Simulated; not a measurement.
## Relativity in BePd

```yaml
crystal:
  lattice:
    - [2.81300, 0.00000, 0.00000]
    - [0.00000, 2.81300, 0.00000]
    - [0.00000, 0.00000, 2.81300]
  atoms:
    - { symbol: Be, position: [0.00000, 0.00000, 0.00000] }
    - { symbol: Pd, position: [0.50000, 0.50000, 0.50000] }
```

Atom numbers follow the list: Be1, Pd2.

The cell is COD entry 9008808, as deposited and not checked against the literature; nothing was relaxed.

Spin polarisation is left out, and whether a magnetic state lies lower isn't shown here.

One fixed cell is solved with PBE by all-electron LAPW under different relativistic treatments. Pressure is positive in compression.

The runs use a Γ-centred 12×12×12 k mesh, Fermi–Dirac smearing of 0.08 eV, basis error target 1 meV/atom, no spin polarisation.

```tsv
setting	P (GPa)	lowest level at Γ above −25 eV, from the valence-band top or, without a gap, the Fermi level (eV)
scalar-relativistic	3.12	-9.67
non-relativistic	?	?
with spin–orbit coupling	3.06	-9.67
```

(1) What belongs in the row "non-relativistic", column "lowest level at Γ above −25 eV, from the valence-band top or, without a gap, the Fermi level (eV)"?

(2) Give the missing entry: row "non-relativistic", column "P (GPa)".

## Answers

(1) -9.24.

(2) 9.88.

Cost: 3 timed runs behind this (inputs of 2 atoms) took 12 s to 2 min of wall time each, on one thread of Arm Neoverse V1 (where recorded). Launch command: `dft run input.yaml --threads 1 --pin off --max-ram 2048MiB --backend cpu --events-out ev --progress --plain --runs-dir out`. Some hosts were shared, and the program was a development build.
